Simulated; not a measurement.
## CdSe: energy above lowest point against volume scale

Free energy against uniform scaling of the volume at fixed shape and fractions; periodic cell, basis, potentials, k mesh and filling as listed. The results are calculated, by an electronic-structure code.

The cell before it is scaled or strained (space group Fm-3m, No. 225):
```
CdSe
1.0
      0.0000     2.8835     2.8835
      2.8835     0.0000     2.8835
      2.8835     2.8835     0.0000
Cd Se
1 1
Direct
  0.00000 0.00000 0.00000
  0.50000 0.50000 0.50000
```

Settings of every row: functional PBEsol; dispersion none; potentials PAW; wave cutoff 462.59 eV; density cutoff 1850.4 eV; k mesh 6x6x6; k shift 0x0x0; occupations fermi dirac; smearing width 0.05 eV; spin none.

Limits: coarse k mesh, up to 40 meV an atom off; minimum outside the range; the cell comes from a prototype or a list of computed structures and needn't be the stable phase.

| row | volume scale | V (Å³/atom) | energy above lowest point (meV/atom) |
| --- | --- | --- | --- |
| 1 | 0.9406 | 22.551 | 0 |
| 2 | 0.9703 | 23.263 | ? |
| 3 | 1 | 23.975 | 23.4 |
| 4 | 1.0297 | 24.687 | 45.3 |
| 5 | 1.0594 | 25.399 | 72.7 |

Question: what energy above lowest point should row 2 give?

Worked fit of energy above lowest point. Take u = (V_r/V)^(2/3) − 1 with V_r = 24.331 Å³ an atom, which is twice the finite (Eulerian) strain; such expansions in the strain, on which the Birch-Murnaghan equation of state is built, carry the rest volume and the bulk modulus. The shown rows have u = 0.05195, 0.00987, -0.00964, -0.02823. Least squares give energy above lowest point = 33.6 − 1125 × u + 9204 × u² meV/atom; a straight line predicts inner rows, each left out in turn, worse (root mean square 9 against 0.0091 meV/atom). All shown rows lie on it to the printed digit. The withheld row has u = 0.03038, so the fit gives 33.6 − 1125 × (0.03038) + 9204 × (0.03038)² = 7.9 meV/atom.

The calculation gave 7.9 meV/atom. The fit meets it to the printed digit.

Cost: 5 timed runs behind this (inputs of 2 atoms) took 0.7 to 0.86 s of wall time each (median 0.74 s), on one thread of Arm Neoverse V1. The hosts were shared, and the program was a development build.
